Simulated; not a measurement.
H₂O on several surfaces: where does it stick?

Plane-wave DFT, PBE+D3(BJ), scalar-relativistic PAW potentials, cutoff 420 eV, no spin-orbit coupling; no spin polarisation. One H₂O on the relaxed slab of each surface, relaxed from 2 to 3 starts; the lowest end is kept. E_ads counts from the clean slab and the free molecule, negative is bound, no zero-point or thermal terms.

```tsv
surface	area per molecule (Å²)	slab thickness (Å)
W (Im-3m)(110), top plane W	28	4.5
BN (P6_3/mmc)(001), top plane BN	49	3.3
GaN (P6_3mc)(100), top plane GaN closed with Cl	33	6.5
```

Task: Order the surfaces by binding, and say what becomes of the molecule.

Result:
| surface | E_ads (eV) | ends as | lowest atom over the slab (Å) |
| --- | --- | --- | --- |
| W (Im-3m)(110), top plane W | -0.75 | one piece | 2.32 |
| GaN (P6_3mc)(100), top plane GaN closed with Cl | -0.38 | one piece | 0.42 |
| BN (P6_3/mmc)(001), top plane BN | -0.15 | one piece | 2.28 |

Task: What does that mean for selective growth or etching at 400 K?

Result: Where it stays in one piece the residence time is τ = 10⁻¹³ s × exp(−E_ads/k_BT): W (Im-3m)(110), top plane W 10^-4 s, GaN (P6_3mc)(100), top plane GaN closed with Cl 10^-8 s, BN (P6_3/mmc)(001), top plane BN 10^-11 s. The spread of 0.60 eV between the strongest and the weakest surface is 17 k_BT, which favours W (Im-3m)(110), top plane W. Selectivity in a process also hangs on barriers, coverage, defects and the groups that really cover the surface; few starts were tried, so lower ends can exist.

Spin-orbit coupling, left out, matters for the members with heavy elements. Slabs are thin, meshes coarse (errors of a tenth or two of an eV), and their faces ideal or simply closed, not reconstructed as in a reactor.

Cost: about 430 core-minutes for the runs cited, on Intel Xeon Platinum 8259CL (Skylake/Cascade Lake), Intel Xeon Platinum 8488C (Sapphire Rapids), Arm Neoverse V2 (shared hosts).